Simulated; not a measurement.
All-electron card of LiTiS₂

```
Li Ti S
1.0
     3.43830    0.00000    0.00000
    -1.71915    2.97766    0.00000
     0.00000    0.00000    6.17491
Li Ti S
1 1 2
Cartesian
  0.0000 0.0000 3.0875
  0.0000 0.0000 0.0000
  1.7192 0.9926 4.7110
  0.0000 1.9851 1.4639
```

Atom numbers follow the list: Li1, Ti2, S3, S4.

Structure from Materials Project entry mp-9615 (possibly hypothetical), not relaxed further.

Spin polarisation is left out, and whether a magnetic state lies lower isn't shown here.

Methods: DFT, LDA, all-electron LAPW, scalar-relativistic; DFT, LDA, PAW with the program's default frozen-core files, scalar-relativistic.

For LAPW: a Γ-centred 14×14×7 k mesh, Fermi–Dirac smearing of 0.03 eV, basis error target 1 meV/atom, no spin polarisation. PAW takes a cutoff of 420 eV at this cell (files made with PBE, cores remade for this functional). The runs share mesh, smearing and spin set-up. Values come from LAPW unless marked.

```yaml
Löwdin_charges_with_0.21_e_of_the_cell_spilling_out_of_the_atomic_basis_so_their_sizes_and_signs_hang_on_that_basis: Li1 0.64, Ti2 0.67, S3 -0.55 e
Volume_per_atom: 15.80 Å³
```

(1) Give the computed value. Pressure at this cell.

(2) Predict this quantity. Stress xx, yy, zz (compression positive).

(3) Give the computed value. Largest force.

(4) Give the computed value. Band gap.

(5) Give the computed value. Bader charges (from the PAW run).

(6) Give the computed value. Density of states at the Fermi level (0.2 eV bin).

## Answers

(1) -56.2 kbar.

(2) -6.01, -6.01, -4.84 GPa.

(3) 0.250 eV/Å on S3.

(4) none: with an odd electron count and no spin polarisation the bands can't all be full, a metal in this set-up (spin order or a larger cell could open a gap).

(5) Li1 +0.87, Ti2 +1.54, S3 -1.20 e.

(6) 2.43 states/eV per cell.

Cost: of two timed runs behind this (inputs of 4 atoms), the shorter took 35 s of wall time and the longer 73 s, on one thread (processor not recorded). The program was a development build.
